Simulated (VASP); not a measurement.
Runs of VASP 6.6.1 on Mg3ZnO4. Symmetry: P4/mmm, No. 123, tetragonal system. Conventional cell: a = 3.026 Å, b = 3.026 Å, c = 8.553 Å, α = 90.00°, β = 90.00°, γ = 90.00°. Mg (site symmetry 4mm) is surrounded by 6 O at 2.13 to 2.14 Å. Mg (site symmetry 4/mmm) has 6 O at 2.11 to 2.14 Å as nearest neighbours. Around Zn (site symmetry 4/mmm) lie 6 O at 2.14 to 2.16 Å. Around O (site symmetry 4mm) lie 5 Mg at 2.11 to 2.14 Å and 1 Zn at 2.16 Å. O (site symmetry 4/mmm) has 2 Mg at 2.13 Å and 4 Zn at 2.14 Å as nearest neighbours. Around O (site symmetry 4/mmm) lie 6 Mg at 2.14 Å. The cell comes from a database or a generator and needn't be the stable form of this composition.

```csv
task,cell,k mesh,cutoff (eV),smearing,gap on the mesh (eV),pressure (GPa),largest force (eV/Å)
relaxation of cell and atoms,relaxed,10 × 10 × 4,600,gaussian 0.02 eV,2.46,0.0,-
single point,"P4/mmm, 9.77 Å³/atom",10 × 10 × 4,520,gaussian 0.05 eV,2.45,-0.3,0.04
single point,"P4/mmm, 9.79 Å³/atom",6 × 6 × 2,520,gaussian 0.1 eV,(a),-0.7,0.02
single point,"P4/mmm, 9.77 Å³/atom",10 × 10 × 4,520,gaussian 0.02 eV,2.45,-0.3,0.04
```

Alike in all rows: level PBE; potentials or basis VASP PAW PBE potentials, release 64 (Mg, Zn, O); no spin polarisation.

Fill in the values left out.

(a) 2.43.

A k mesh can miss the band edges.

Wall times with 8 atoms in the input: PBE single point (3 runs), 24 to 61 s each; PBE cell relaxation, 3.8 min. They ran on one MPI rank of Intel Xeon 6975P-C (Granite Rapids). Launch command: `mpirun -np 1 vasp_std > vasp.out`. Each time covers all that its run computed. The hosts were shared, so the times are rough.
